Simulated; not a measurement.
TlI (Cmcm), a sublattice moved along a line

Computed with DFT r2SCAN, scalar-relativistic, plane waves, PAW. Settings: plane waves to 500 eV, k-mesh 6×6×4 (Γ-centred), Gaussian smearing 0.05 eV. Spin–orbit coupling is left out, which matters for the heavy elements here. No spin polarisation. Energies are free energies at this smearing, counted from the undisturbed cell; pressure is positive in compression.

The undisturbed cell (as given, not relaxed at this level; it stands at 0.6 GPa, and it needn't be the usual structure):

```
Tl I
1.0
     2.29100   -6.46000    0.00000
     2.29100    6.46000    0.00000
     0.00000    0.00000    5.25100
Tl I
2 2
Direct
  0.60800 0.39200 0.25000
  0.39200 0.60800 0.75000
  0.86670 0.13330 0.25000
  0.13330 0.86670 0.75000
```

Every Tl atom is moved by x along the Cartesian unit vector (0.577, 0.577, 0.577); the cell and all other atoms stay fixed.

```csv
x (Å),ΔE (meV/cell)
-0.3000,72.4
-0.1500,16.8
0.0000,0.0
0.0750,4.1
0.1125,9.3
0.1875,26.6
0.2250,39.0
0.2625,54.2
```

(1) Predict the gap on the mesh (eV) at each point.

Results:

(1)
```
  x (Å) gap on the mesh (eV)
-0.3000                  2.44
-0.1500                  2.56
 0.0000                  2.66
 0.0750                  2.61
 0.1125                  2.59
 0.1875                  2.53
 0.2250                  2.49
 0.2625                  2.47
```

Cost: 8 of the runs behind this (r2SCAN single point; inputs of 4 atoms) needed 29 to 89 s of wall time each (median 62 s), on one thread of Arm Neoverse V2. Launch command: `dft run input.yaml --threads 1 --pin off --max-ram 2560MiB --backend cpu --events-out ev --progress --plain --runs-dir out`. The hosts were shared, and the program was a development build.
